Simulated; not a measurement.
**Mg-25 quadrupole couplings across 6 crystals**

Level of theory: DFT, r2SCAN, plane waves and PAW, scalar-relativistic, 500 eV cutoff. Q = 199.4 mb (Pyykkö 2018), I = 5/2. The cells come from the Materials Project (computed, not necessarily observed phases), with the atoms as given. Calculated pressures reach 4 GPa in size and forces 0.5 eV/Å in them. Spin–orbit coupling is left out, which moves gradients at and beside heavy atoms (La, Ta) by some per cent and at some sites by far more. At most two sites a crystal are listed; metals, magnetic cells and gradients under 0.03 × 10²¹ V/m² (0.12 where the gap is under 1 eV) that symmetry doesn't force to zero are left out, and those under about 0.1 are uncertain even in sign.

```
       crystal  space group                       first shell of Mg  C_Q (MHz)     η
       MgRh2O4        Fd-3m                           4 O at 2.00 Å          0     –
    CaMg2S3O12       P6_3/m                      6 O at 2.04–2.17 Å      0.417  0.00
       Mg2SiS4         Pnma                      6 S at 2.57–2.63 Å       1.40  0.25
       Mg2SiS4         Pnma                      6 S at 2.56–2.62 Å       2.43  0.96
    CaLaMgTaO6           Pc                      6 O at 2.08–2.17 Å      -2.73  0.14
KMg3AlSi3O10F2           P1  4 O at 1.99–2.14 Å, 2 F at 2.00–2.05 Å      -5.21  0.86
KMg3AlSi3O10F2           P1  4 O at 1.99–2.14 Å, 2 F at 1.99–2.05 Å      -6.36  0.91
     MgH6Br2N2         Pnma      2 N at 2.16 Å, 4 Br at 2.76–2.78 Å      -17.0  0.06
```

Where η is near 1 the sign of C_Q means little.

Time and hardware: 6 timed runs behind this (inputs of 14 to 44 atoms) needed 10 s to 4.2 min of wall time each (median 1.8 min), on one thread of various Intel Xeon processors. Launch command: `dft run input.yaml --threads 1 --pin off --max-ram 2560MiB --backend cpu --events-out ev --progress --plain --runs-dir out`. The hosts were shared with other jobs. The program was a development build.
